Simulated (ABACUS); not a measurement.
# Ge2Mo under changes of volume

One of the cells (15.041 Å³/atom); the others are scaled copies at fixed shape and fractional positions:

```
Mo Ge
1.0
    -1.66010    1.66010    4.09319
     1.66010   -1.66010    4.09319
     1.66010    1.66010   -4.09319
Mo Ge
1 2
Direct
  0.00000 0.00000 0.00000
  0.33833 0.33833 0.00000
  0.66167 0.66167 0.00000
```

The cell comes from a database or a generator and needn't be the stable form of this composition.

```yaml
Program: ABACUS 3.10.1
Functional: PBE
Potentials_or_basis: PseudoDojo NC SR 0.4.1 PBE standard
Cutoff: 1361 eV
Density_cutoff: 5442 eV
Basis: DZP LCAO (the cutoffs set its grid)
k_mesh: 11 × 11 × 11
Occupations: fermi-dirac, width 0.05 eV
Spin: no spin polarisation
```

```tsv
volume (Å³/atom)	energy over the lowest point (meV/atom)	pressure (GPa)	largest force (eV/Å)
14.138	?	?	?
14.439	46.03	14.2	0.287
14.740	23.72	9.8	0.214
15.041	9.14	5.9	0.146
15.341	1.49	2.4	0.083
15.642	0.00	-0.7	0.024
15.943	4.08	-3.5	0.032
```

**Question.** What does the run at 14.138 Å³/atom give?

**Answer.** Energy over the lowest point 77.07 meV/atom; pressure 19.0 GPa; largest force 0.366 eV/Å.

Worked out: A Birch-Murnaghan fit of order 3 (a polynomial in V^(-2/3)) to the other rows has its minimum at 15.57 Å³/atom with B0 = V·E''(V) = 157 GPa and B' = 4.6 at fixed shape and positions, which overstates the stiffness. It gives 76.96 meV/atom at 14.138 Å³/atom, against the run's 77.07, and -dE/dV = 18.9 GPa, against 19.0.

Energies are extrapolated to zero smearing.

Caveats: the atomic orbitals were generated for these runs and aren't a published set; the basis of atomic orbitals isn't converged, which shifts pressures, moduli and gaps.

Timing: 7 timed runs behind this (PBE equation of state; inputs of 3 atoms) needed 16 to 19 s of wall time each (median 17 s), on 4 MPI ranks of AMD EPYC 7B13 (Zen 3). Launch command: `OMP_NUM_THREADS=1 mpirun -np 4 abacus > log`. The hosts were shared with other jobs.
